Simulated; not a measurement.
Crystal: ScB2.

```
Sc B
1.0
     3.15000    0.00000    0.00000
    -1.57500    2.72798    0.00000
     0.00000    0.00000    3.52000
Sc B
1 2
Direct
  0.00000 0.00000 0.00000
  0.66667 0.33333 0.50000
  0.33333 0.66667 0.50000
```

* Program: an electronic-structure code
* Task: single point
* Functional: PBE
* Potentials or basis: all-electron LAPW, scalar-relativistic
* Cutoff: 285 eV (chosen from the basis error)
* Basis error allowed: 0.001 eV/atom
* k mesh: 10 × 10 × 8
* Occupations: fermi-dirac, width 0.05 eV
* Spin: no spin polarisation

On this cell: pressure -0.8 GPa; largest force under 0.003 eV/Å; band gap on the k mesh none (metal or under the smearing width).

The same run follows on a disturbed copy (atoms moved at random, drawn with an rms of 0.05 Å):

```
CELL_PARAMETERS angstrom
3.15000 0.00000 0.00000
-1.57500 2.72798 0.00000
0.00000 0.00000 3.52000
ATOMIC_POSITIONS crystal
Sc 0.00754 0.99281 0.99273
B 0.64789 0.34442 0.50063
B 0.34732 0.66109 0.48738
```

Q: What changes?

A: The energy (extrapolated to zero smearing) moves by +47.9 meV/atom; pressure 0.9 GPa; largest force 2.154 eV/Å; band gap on the k mesh none (metal or under the smearing width).

Forces on the atoms (eV/Å):
```
Sc  -0.400  0.224  0.049
B    1.931 -0.892 -0.340
B   -1.530  0.669  0.291
```

Stress tensor (GPa, compression positive):
```
 1.28  0.17 -0.03
 0.17  0.24 -0.03
-0.03 -0.03  1.12
```

The runs don't all hold the same shells in valence.

Timing: of two timed runs behind this (PBE single point; inputs of 3 atoms), the shorter needed 4.6 s of wall time and the longer 49 s, on 2 threads of Arm Neoverse V2. Launch command: `dft run input.yaml --threads 2 --pin off --max-ram 6144MiB --backend cpu --events-out ev --progress --plain --runs-dir out`. The hosts were shared with other jobs. The program was a development build.
